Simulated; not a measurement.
A 4-atom cell of BN (P6_3/mmc) from a materials database (r2SCAN+rVV10 geometry), in the program:

```
B N
1.0
     2.50061    0.00000    0.00000
    -1.25030    2.16559    0.00000
     0.00000    0.00000    6.52282
B N
2 2
Direct
  0.33333 0.66667 0.25000
  0.66667 0.33333 0.75000
  0.33333 0.66667 0.75000
  0.66667 0.33333 0.25000
```

G0W0@PBE with 261 empty bands, a screening cutoff of 220 eV and a 9×9×4 mesh (PAW, contour deformation) gives 6.041 eV over the mesh points, from a PBE gap of 4.389 eV; it sums over 269 bands with 237 plane waves in the screening and a wave cutoff of 420 eV. G0W0 values are finite-basis, finite-mesh values. The values are computed, spin-unpolarised, and not measurements.

Problem. Estimate the gap with mesh 12×12×4, empty bands 57, screening cutoff 80 eV.

Solution. 5.595 eV (-0.446 eV), from a Kohn-Sham gap of 4.251 eV.

Problem. Estimate the gap with frequency model Godby-Needs pole.

Solution. 6.000 eV (-0.041 eV), from a Kohn-Sham gap of 4.389 eV.

Problem. Estimate the gap with starting point HSE06.

Solution. 6.684 eV (+0.643 eV), from a Kohn-Sham gap of 5.726 eV.

Problem. Estimate the gap with potentials of the kind norm-conserving.

Solution. 6.073 eV (+0.032 eV), from a Kohn-Sham gap of 4.388 eV.

Time and hardware: 5 timed runs behind this (inputs of 4 atoms) took 58 s to 2.2 min of wall time each (median 1.7 min), on one NVIDIA H100 GPU, with 4 threads of AMD EPYC 7R13 (Zen 3). The hosts were shared, so the times are rough. The program was a development build.
